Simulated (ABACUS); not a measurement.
BPO4 under changes of volume

One of the cells (10.384 Å³/atom); the others are scaled copies at fixed shape and fractional positions:

```
P O B
1.0
    -2.16600    2.16600    3.32000
     2.16600   -2.16600    3.32000
     2.16600    2.16600   -3.32000
P O B
1 4 1
Cartesian
  0.0000 0.0000 0.0000
  3.2057 0.5978 -0.8698
  1.5682 1.0397 4.1898
  -1.0397 1.5682 2.4502
  0.5978 1.1263 0.8698
  0.0000 2.1660 1.6600
```

```yaml
Program: ABACUS 3.10.1
Functional: PBE
Potentials_or_basis: PseudoDojo NC SR 0.4.1 PBE standard
Cutoff: 1143 eV
Density_cutoff: 4572 eV
Basis: plane waves
k_mesh: 9 × 9 × 9
Occupations: fermi-dirac, width 0.05 eV
Spin: no spin polarisation
```

```csv
volume (Å³/atom),energy over the lowest point (meV/atom),pressure (GPa),gap on the mesh (eV),largest force (eV/Å)
9.761,?,?,?,?
9.969,38.65,17.3,7.93,1.533
10.176,19.67,11.9,7.73,1.415
10.384,7.32,7.1,7.54,1.368
10.592,0.95,2.7,7.34,1.382
10.799,0.00,-1.3,7.13,1.438
11.007,3.95,-4.9,6.93,1.526
```

Q: What does the run at 9.761 Å³/atom give?

A: Energy over the lowest point 64.95 meV/atom; pressure 23.3 GPa; gap on the mesh 8.12 eV; largest force 1.722 eV/Å.

Worked out: A Birch-Murnaghan fit of order 3 (a polynomial in V^(-2/3)) to the other rows has its minimum at 10.73 Å³/atom with B0 = V·E''(V) = 201 GPa and B' = 4.4 at fixed shape and positions, which overstates the stiffness. It gives 65.11 meV/atom at 9.761 Å³/atom, against the run's 64.95, and -dE/dV = 23.5 GPa, against 23.3. A straight line through the other rows of the gap, of slope -10.1 eV per unit of ln V, extrapolates to 8.15 eV, against the run's 8.12.

Energies are extrapolated to zero smearing.

Caveats: there are fewer bands than atomic start orbitals, so a level may be missed at k points of high symmetry; an odd mesh through Γ misses points on the zone boundary, where band edges often lie; forces of over 1 eV/Å show positions far from the minimum, so gaps and moduli don't describe the material at rest.

Run times: 7 timed runs behind this (PBE equation of state; inputs of 6 atoms) needed 46 to 67 s of wall time each (median 47 s), on 4 MPI ranks of AMD EPYC 7B13 (Zen 3). Launch command: `OMP_NUM_THREADS=1 mpirun -np 4 abacus > log`. The hosts were shared, so the times are rough.
